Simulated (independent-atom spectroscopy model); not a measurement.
## YAsO₄: microprobe k-ratios

Material: YAsO₄, density 5.085 g/cm³ (from a cell in the Crystallography Open Database). Simulated microprobe data: single-scattering Monte Carlo (8000 tracks, Dirac elastic cross sections, Joy-Luo stopping), k-ratios against notional pure-element standards, absorption on the way out, no fluorescence or Coster-Kronig feeding. H to Be give no line. Absorption of lines under 1 keV comes from tables that are poor there, so their k-ratios are uncertain by tens of per cent; lines near an edge of the matrix are ill-defined too.

Input settings:

```yaml
task: "epma"
elements: ["Y", "As", "O"]
counts: [1, 1, 4]
density: 5.085   # g/cm^3
beam_energy: 15.0   # keV
take_off_angle: 40   # deg
```

Beam 15 keV at normal incidence, take-off angle 40°.

| line | mass share (%) | k-ratio | k / mass fraction | escaping fraction | mean depth (nm) |
| --- | --- | --- | --- | --- | --- |
| Y Lα | 39.0 | 0.293 | 0.75 | 0.67 | 340 |
| As Lα | 32.9 | 0.255 | 0.78 | 0.62 | 350 |
| O Kα | 28.1 | 0.0967 | 0.34 | 0.19 | 370 |

Run: 0.56 s of CPU time on 1 thread of Intel(R) Xeon(R) Processor @ 2.60GHz (shared host), peak memory 0.87 GiB. The time includes the standards where they had not yet been cached.
